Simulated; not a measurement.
## Which start gave this state of LiVO₂?

We look at LiVO₂: the coordinates of a database entry, unrelaxed (space group R-3m, primitive cell doubled), with 8 atoms per cell. Forces or pressure are large there, so the entry is far from the computed equilibrium and may be faulty or of a sample under other conditions. Source: COD entry 1529719, which need not be the ambient phase.

```xyz
8
Lattice="-1.4187 -0.8191 -4.9245 1.4187 0.8191 -9.8489 1.4187 -2.4572 0.0000" Properties=species:S:1:pos:R:3 pbc="T T T"
V     0.0000   -1.6381   -2.4622
V     0.0000    0.0000   -7.3867
O     0.0000    0.0000  -11.2012
O     0.0000   -1.6381   -6.2767
O     1.4187   -0.8191   -8.4967
O     0.0000    0.0000   -3.5722
Li    0.0000    0.0000    0.0000
Li    1.4187   -0.8191   -4.9245
```

Numbers behind element symbols give the atom's place in this list.

Method: DFT, PBE, PAW, plane waves, scalar-relativistic in a development build ahead of 0.2.0.

```json
{
 "Plane-wave cutoff": "420 eV",
 "k-point mesh": "6×4×5 (Γ-centred)",
 "Occupations": "Fermi–Dirac smearing, 0.02 eV"
}
```

The total moment includes the space between the atomic spheres.

A semilocal functional without U tends to delocalise d and f electrons, and can give a metal where the real compound is an insulator.

The mesh is too coarse to rank close states of a metal with certainty: differences of some tens of meV/atom may change, at times in sign.

“Plain SCF” means no search for lower states.

One run gave this history:

```tsv
iteration	Harris–Foulkes energy + 8514 (eV)	largest residual (eV)	M (μB)	absolute moment (μB)
1	0.8836	1.37e+01	0.00	3.42
2	2.3406	1.66e+00	0.00	3.27
3	2.3238	8.29e-01	0.00	3.23
4	2.3130	1.50e-01	0.00	3.13
5	2.2769	6.87e-02	0.00	3.15
6	2.2397	1.27e-02	0.00	3.18
7	2.2312	9.44e-03	0.00	3.15
8	2.2340	1.68e-03	0.00	3.16
10	2.2322	2.26e-04	0.00	3.16
11	2.2302	1.40e-04	0.00	3.16
12	2.2299	2.10e-04	0.00	3.16
13	2.2299	2.49e-05	0.00	3.16
15	2.2300	2.68e-07	0.00	3.16
16	2.2300	5.00e-08	0.00	3.16
17	2.2300	1.72e-08	0.00	3.16
```

It ended antiferromagnetic, site moments V1 1.16, V2 -1.16 μB, total 0.00 μB per cell, no gap on the k-mesh.

Task: These set-ups ended in different states. Which one gave the run above?
A. parallel moments scaled by 0.2, plain SCF [V1 0.40, V2 0.40 μB]
B. opposed moments +-, plain SCF [V1 2.00, V2 -2.00 μB]
C. parallel moments, plain SCF [V1 2.00, V2 2.00 μB]

Result: B. The others ended as follows, with energies against this run: “parallel moments, plain SCF” ferromagnetic, +22.0 meV/atom; “parallel moments scaled by 0.2, plain SCF” ferromagnetic, +29.6 meV/atom.

Run times: 3 timed runs behind this (inputs of 8 atoms) took 5.2 to 15 s of wall time each, on 2 threads (processor not recorded).
